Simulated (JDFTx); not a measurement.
## CuO (Tenorite): single point with PBEsol

Crystal: CuO (Tenorite).

```
Cu O
1.0
     2.34465   -1.71340    0.00000
     2.34465    1.71340    0.00000
    -0.86055    0.00000    5.05944
Cu O
2 2
Direct
  0.50570 0.99000 0.49524
  0.01154 0.50101 0.99728
  0.40012 0.57752 0.76099
  0.57635 0.41408 0.25814
```

The cell isn't the ideal one: atoms moved at random, drawn with an rms of 0.05 Å.

```
Program             : JDFTx 1.7.0 (patched build)
Task                : single point
Functional          : PBEsol
Potentials or basis : PseudoDojo-SR-PBEsol-0.4.1-standard with smoothed tails
Cutoff              : 1252 eV
Density cutoff      : 10014 eV
k mesh              : 10 × 10 × 5
Occupations         : fermi-dirac, width 0.05 eV
Spin                : no spin polarisation
```

- Pressure: -2.1 GPa
- Largest force: 1.565 eV/Å
- Band gap on the k mesh: none (metal or under the smearing width)
- Loewdin charges: Cu +1.00, +1.02; O -0.89 e

Forces in eV/Å, atoms in the order of the input:
```
Cu  -0.205  0.228  0.819
Cu  -1.068  0.489  0.772
O    0.865 -0.844 -0.995
O    0.409  0.126 -0.597
```

Stress tensor (GPa, compression positive):
```
-2.09  0.01 -1.96
 0.01 -0.35  0.66
-1.96  0.66 -3.86
```

Levels at points of the mesh, in eV from the Fermi level:
| k point | band 21 | band 22 | band 23 | band 24 | band 25 | band 26 | band 27 | band 28 | band 29 |
| --- | --- | --- | --- | --- | --- | --- | --- | --- | --- |
| (0.00, 0.00, 0.00) | -2.23 | -2.09 | -1.99 | -1.54 | 0.23 | 0.92 | 1.62 | 5.87 | 8.03 |
| (0.00, 0.50, 0.00) | -1.92 | -1.49 | -1.40 | -1.28 | -0.12 | 0.35 | 4.75 | 6.16 | 6.81 |
| (0.50, 0.00, 0.00) | -1.99 | -1.48 | -1.42 | -1.29 | -0.01 | 0.26 | 4.80 | 6.17 | 6.84 |
| (0.50, 0.50, 0.00) | -2.03 | -2.00 | -1.66 | -1.11 | -0.58 | 1.01 | 3.25 | 6.83 | 8.46 |

Run time: 13 min on 1 thread of Intel(R) Xeon(R) 6975P-C (Granite Rapids), with other jobs on the host, peak memory 1.6 GiB.

Caveat: the atomic charges don't sum to the cell's charge; the run has no spin polarisation; semilocal functionals often make such compounds metallic where correlation or magnetic order opens a gap, which also shifts bond lengths.
